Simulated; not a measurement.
CsBrF₆: levels and charges under dearer methods

A database entry relaxed whole under r2SCAN at zero pressure (R-3, No. 148):

```
CELL_PARAMETERS angstrom
3.94383 2.27697 2.66914
-3.94383 2.27697 2.66914
0.00000 -4.55395 2.66914
ATOMIC_POSITIONS crystal
Cs 0.50000 0.50000 0.50000
Br 0.00000 0.00000 0.00000
F 0.07634 0.80963 0.70086
F 0.70086 0.07634 0.80963
F 0.80963 0.70086 0.07634
F 0.92366 0.19037 0.29914
F 0.29914 0.92366 0.19037
F 0.19037 0.29914 0.92366
```

Its volume is 17.98 Å³ an atom, +2.9 % against the entry's 17.48, a cell as deposited in COD (1989).

Single points on this cell with plane-wave PAW DFT (r2SCAN 500 eV, hybrids 420 eV; fermi-dirac occupations of width 0.020 eV; no moments): r2SCAN on a 6×6×6 Γ-centred mesh; r2SCAN with spin-orbit coupling on a 4×4×4 Γ-centred mesh; HSE06 on a 4×4×4 Γ-centred mesh; PBE0 on a 4×4×4 Γ-centred mesh.

Question: How do gap, pressure and charges move from level to level?

Answer: The runs give:

```tsv
level	gap (eV), or kind	pressure (GPa)	Bader charge of Cs (e)	Bader charge of Br (e)	Bader charge of F (e)
r2SCAN	4.33	0.0	+0.96	+2.42	-0.56
r2SCAN with spin-orbit coupling	4.12	0.0	+0.96	+2.42	-0.56
HSE06	5.26	-1.1	+0.97	+2.52	-0.58
PBE0	6.02	-1.1	+0.97	+2.53	-0.58
```

Under r2SCAN the gap is 4.33 eV, over mesh and band path. HSE06 moves it by +0.93 eV and PBE0 by +1.69 eV; PBE0 keeps its exact exchange at long range, which widens the gap over HSE06's by 0.76 eV on their common mesh. Spin-orbit coupling moves the r2SCAN gap by -0.21 eV, which the hybrid values lack. The charge on Br goes from +2.42 to +2.52 e under HSE06.

Caveats: the relaxation kept the start's symmetry; HSE06 is read on its mesh and at the zone's corners, PBE0 on its mesh alone; hybrid pressures are good to a few tenths of a GPa; pressure is positive in compression.

Run times: 5 timed runs behind this (inputs of 8 atoms) took 31 s to 3.6 min of wall time each (median 1.8 min), on 2 threads of Arm Neoverse V1. Launch command: `dft run input.yaml --threads 2 --pin off --max-ram 5632MiB --backend cpu --events-out ev --progress --plain --runs-dir out`. The hosts were shared, so the times are rough. The program was a development build.
